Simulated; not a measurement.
# W3O8 (Cmmm)

Method: DFT PBEsol, scalar-relativistic, plane waves, PAW.

Settings: cutoff 420 eV, Γ-centred mesh 6×6×8 on the computed 22-atom cell, Gaussian smearing of 0.10 eV; no spin polarisation.

The structure is relaxed at this level of theory with its symmetry kept. Whether it is the stable form of this composition wasn't checked.

```
W O
1.0
     6.04121   -3.78389    0.12027
     6.04121    3.78389    0.12027
    -2.67635    0.00000    5.41764
W O
6 16
Direct
  0.84280 0.84280 0.31444
  0.34280 0.34280 0.31444
  0.65719 0.65719 0.68557
  0.15719 0.15719 0.68557
  0.00000 0.00000 0.00001
  0.50000 0.50000 0.00001
  0.16812 0.16812 0.04287
  0.66812 0.66812 0.04286
  0.33187 0.33187 0.95712
  0.83187 0.83187 0.95712
  0.52145 0.52145 0.33629
  0.02145 0.02145 0.33628
  0.97855 0.97855 0.66372
  0.47855 0.47855 0.66372
  0.75000 0.75000 0.49999
  0.25000 0.25000 0.50000
  0.75000 0.25000 0.00001
  0.25000 0.75000 0.00001
  0.40421 0.90421 0.69165
  0.90421 0.40421 0.69165
  0.59579 0.09579 0.30834
  0.09579 0.59579 0.30834
```

- Space group: Cmmm (No. 65)
- Volume per atom: 76.7 bohr³
- Formation energy from the elements' standard states (uncorrected): -2.143 eV/atom
- Kohn–Sham band gap: none (metal)
- Density of states at the Fermi level: 6.54 states/eV per cell
- Löwdin character within 0.5 eV of the Fermi level: W 5d 76 %, O 2p 19 %

Spin-orbit coupling is left out, which matters for the bands of heavy elements. Spin polarisation was left out, and a magnetic state may lie lower.

A ferromagnetic start lost its moments in a first run, so spin was left out; other magnetic orders weren't tried.

Cost: 1 run of about 28 core-minutes, on Oxide Virtual Turin-like Processor (Zen 5) (shared hosts).